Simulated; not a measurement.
How the vibrations of Pt change with volume

The calculation used DFT PBEsol, scalar-relativistic, plane waves, PAW. Plane waves to 420 eV; Γ-centred k mesh 20×20×20; Fermi-Dirac smearing of 0.15 eV. No spin polarisation. Phonons by linear response, acoustic sum rule imposed.

Relaxed structure:
```
Pt
1.0
     0.00000    1.96090    1.96090
     1.96090    0.00000    1.96090
     1.96090    1.96090    0.00000
Pt
1
Direct
  0.00000 0.00000 0.00000
```

In a metal, frequencies depend on the k mesh and the smearing, soft modes most. Spin–orbit coupling is left out, which can shift energies with elements as heavy as these.

Cells at 0.98 and 1.02 times the equilibrium volume were relaxed in shape and atoms as far as symmetry leaves them free; γ = −d ln ν / d ln V, modes matched by rank. Linear response on a 2×2×2 q mesh; q in fractions of the reciprocal vectors.

Problem. Give the frequencies (cm⁻¹) at the three volumes and the mode Grüneisen parameters.

Solution.
```csv
q,0.98 V,V,1.02 V,γ,degeneracy
0.00 0.00 -0.50,98,93,89,2.19,2
0.00 0.00 -0.50,206,196,185,2.70,1
0.00 -0.50 -0.50,135,128,122,2.58,2
0.00 -0.50 -0.50,201,191,181,2.69,1
```

Problem. What pressures hold the two strained cells, and what bulk modulus follows?

Solution. 6.04 GPa at 0.98 V and -5.33 GPa at 1.02 V, so B = −dP/d ln V ≈ 284 GPa.

Cost: 6 runs of about 3.8 core-minutes in all, on Intel Xeon Platinum 8488C (Sapphire Rapids) (shared hosts).